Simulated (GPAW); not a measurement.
The system is TaS2.

```xyz
6
Lattice="3.3385 0.0000 0.0000 -1.6693 2.8912 0.0000 0.0000 0.0000 12.5511" Properties=species:S:1:pos:R:3 pbc="T T T"
Ta    0.0000    0.0000    9.4133
Ta    0.0000    0.0000    3.1378
S     0.0000    1.9275    4.6874
S     1.6693    0.9637   10.9630
S     1.6693    0.9637    7.8637
S     0.0000    1.9275    1.5881
```

The cell is a database's computed one.

* Program: GPAW 26.7.0
* Task: relaxation of cell and atoms
* Functional: PBEsol
* Dispersion: D3
* Potentials or basis: PAW data sets generated in the run's folder for this functional
* Cutoff: 600 eV
* Basis: pw
* k mesh: 6 × 6 × 2
* Occupations: fermi-dirac, width 0.05 eV
* Spin: no spin polarisation

At the start: pressure -4.0 GPa; volume 20.19 Å³/atom.

Where does the relaxation end?

Over 12 steps the energy falls by 34.1 meV/atom and the volume is 17.64 Å³/atom (-12.7 %); space group P6_3/mmc (No. 194, to 0.05 Å).

Step by step:
```
step  energy change (eV)  largest force (eV/Å)  pressure (GPa)  volume (Å³)
   1              0.0000                0.0505           -3.95       121.15
   2             -0.0114                0.0831           -3.59       120.72
   3             -0.0812                0.3606            0.53       115.77
   4             -0.0884                0.2859            0.41       115.41
   5             -0.1016                0.0101           -0.43       114.59
   6             -0.1036                0.0201           -0.53       114.42
   7             -0.1271                0.2385           -1.28       112.28
   8             -0.1574                0.4024           -1.67       108.86
   9             -0.1831                0.4089           -1.35       105.79
  10             -0.1991                0.2376           -0.81       105.45
  11             -0.2040                0.0247           -0.11       106.38
  12             -0.2046                0.0009            0.02       105.82
```

Final structure:
```yaml
crystal:
  lattice:
    - [3.27537, 0.00000, 0.00000]
    - [-1.63768, 2.83655, 0.00000]
    - [0.00000, 0.00000, 11.38990]
  atoms:
    - { symbol: Ta, position: [0.00000, 0.00000, 0.75000] }
    - { symbol: Ta, position: [0.00000, 0.00000, 0.25000] }
    - { symbol: S, position: [0.33333, 0.66667, 0.38722] }
    - { symbol: S, position: [0.66667, 0.33333, 0.88721] }
    - { symbol: S, position: [0.66667, 0.33333, 0.61278] }
    - { symbol: S, position: [0.33333, 0.66667, 0.11279] }
```

Caveat: the k mesh is coarse (spacing up to 0.36 Å⁻¹), so the values aren't converged; the real-space grid changes only in steps as the cell moves.

Time and hardware: the PBEsol+D3 cell relaxation behind this (6 atoms in its input) took 8.7 min of wall time on one thread of Arm Neoverse V1. The host was shared with other jobs.
